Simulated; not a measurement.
## How much do the gradients of ZrMo₂O₈ depend on the method?

Cell: a computed structure from the Materials Project (it need not be an observed phase), taken as it stands.

Space group C2/c (No. 15); a = 11.6345, b = 8.0759, c = 7.6150 Å, β = 122.44°.

```csv
site,Wyckoff,site symmetry,x,y,z
Zr,4e,2,0.5000,0.4790,0.7500
Mo,8f,1,0.2844,0.7791,0.7407
O7,8f,1,0.3712,0.0380,0.3321
O8,8f,1,0.6487,0.3008,0.7888
O9,8f,1,0.5927,0.3854,0.0780
O11,8f,1,0.3463,0.6631,0.5624
```

One atom of each set is listed; the run and its k-mesh use a cell of 22 atoms with edges of 7.08, 7.08, 7.62 Å.

First run. Level of theory: DFT, PBE, plane waves and PAW, scalar-relativistic, 420 eV cutoff, Γ-centred 4×4×3 k-points, Fermi–Dirac smearing 0.02 eV.

```
site  V_zz (10²¹ V/m²)     η
  Zr              4.11  0.66
  Mo            -12.69  0.65
  O7              1.65  0.68
  O8             -4.41  0.17
  O9              4.63  0.99
 O11             -3.93  0.75
```

Second run. The same atoms and settings, except that the functional is r2SCAN and the cutoff is 500 eV.

Problem. Given the first result, estimate the second.

Solution. 

```csv
site,V_zz,η,change of V_zz
Zr,4.18,0.63,+0.07
Mo,-13.16,0.74,-0.47
O7,-1.63,0.94,–
O8,-4.53,0.25,-0.12
O9,4.87,0.93,+0.24
O11,-3.90,0.78,+0.03
```

The largest change of V_zz along a kept axis is on Mo, from -12.69 to -13.16. In per cent, |V_zz| changes by +2 on Zr, +4 on Mo, -1 to +5 on O (all sites that start above 0.5, bar those whose gradient vanishes or changes sign or whose main axis turns by over 40°). On O7 the largest principal value lies along another axis in the second run, so the two V_zz can't be compared directly.

Without spin–orbit coupling (the program notes it for Mo and Zr) the gradients can shift by some per cent, and by up to a factor of two, as the program warns.
For the first run: At this cell the PBE pressure is -5 GPa, so with PBE the cell would shrink if it were relaxed. The entry's cell may itself be off. The largest force is 1.1 eV/Å, so the atoms aren't at the calculated equilibrium and relaxing them would move these values.
For the second run: At this cell the r2SCAN pressure is -10 GPa, so with r2SCAN the cell would shrink if it were relaxed. The entry's cell may itself be off. The largest force is 1.7 eV/Å, so the atoms aren't at the calculated equilibrium and relaxing them would move these values.

Of two timed runs behind this (inputs of 22 atoms), the shorter needed 45 s of wall time and the longer 82 s, on one thread of Intel Xeon Platinum 8488C (Sapphire Rapids). Launch command: `dft run input.yaml --threads 1 --pin off --max-ram 2560MiB --backend cpu --events-out ev --progress --plain --runs-dir out`. The hosts were shared with other jobs. The program was a development build.
